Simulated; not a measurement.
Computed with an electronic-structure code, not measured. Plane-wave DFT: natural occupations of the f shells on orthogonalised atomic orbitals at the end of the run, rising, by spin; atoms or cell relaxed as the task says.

```
cell
1.0
     0.0000   -8.9150    0.0000
     8.9150    0.0000    0.0000
    -4.4575    4.4575    7.3885
Nd Ba Br F
1 7 8 8
Direct
  0.6518 0.4011 0.8045
  0.1541 0.4041 0.8081
  0.6541 0.9041 0.8081
  0.1541 0.9041 0.8081
  0.0959 0.3459 0.1919
  0.5959 0.3459 0.1919
  0.0959 0.8459 0.1919
  0.5959 0.8459 0.1919
  0.8241 0.5741 0.6482
  0.3241 0.5741 0.6482
  0.8241 0.0741 0.6482
  0.3241 0.0741 0.6482
  0.4259 0.6759 0.3518
  0.9259 0.6759 0.3518
  0.4259 0.1759 0.3518
  0.9259 0.1759 0.3518
  0.7534 0.7504 0.0026
  0.2500 0.7500 0.0000
  0.7482 0.2482 0.0032
  0.2500 0.2500 0.0000
  0.0010 0.5060 0.0082
  0.5032 0.5047 0.9990
  0.0000 0.0000 0.0000
  0.5000 0.0000 0.0000
```

Starting moments (μB): Nd 4; others 0.

- cell charge: 0 e
- spin: collinear
- scf start: searched state
- lower state search: off
- functional: PBEsol
- wave cutoff: 420 eV
- k mesh: 2, 2, 2
- k shift: 0, 0, 0 mesh steps
- gaussian smearing: 0.02 eV
- task: relax atoms

```json
{"hubbard element": "Nd", "hubbard shell": "f", "hubbard u eff (eV)": "6"}
```

How are the f shells occupied at the end?



| shell atom | shell element | shell spin | shell occupation 1 (e) | shell occupation 2 (e) | shell occupation 3 (e) | shell occupation 4 (e) | shell occupation 5 (e) | shell occupation 6 (e) | shell occupation 7 (e) |
| --- | --- | --- | --- | --- | --- | --- | --- | --- | --- |
| 1 | Nd | up | 0 | 0 | 0.01 | 0.99 | 1 | 1 | 1 |
| 1 | Nd | down | 0 | 0 | 0 | 0 | 0 | 0 | 0.01 |

Caveats: occupations loosely converged; open f or d shells may hold a state above the lowest; the supercell is small; a known weakness of the program can leave open 4f or 5f shells on a higher state.

Time and hardware: 5 timed runs behind this took 2.8 s to 3.9 min of wall time each (median 12 s), on 8 threads of Arm Neoverse V2. For example: PBEsol single point (24 atoms), 2.8 s; PBEsol cell relaxation (6 atoms), 12 s; PBEsol phonon run, 26 s; PBEsol+U relaxation (24 atoms), 3.9 min. Launch command: `dft run input.yaml --threads 8 --pin off --max-ram 16384MiB --backend cpu --events-out ev --progress --plain --runs-dir out`. Each time covers all that its run computed. The hosts were shared with other jobs. The program was a development build.
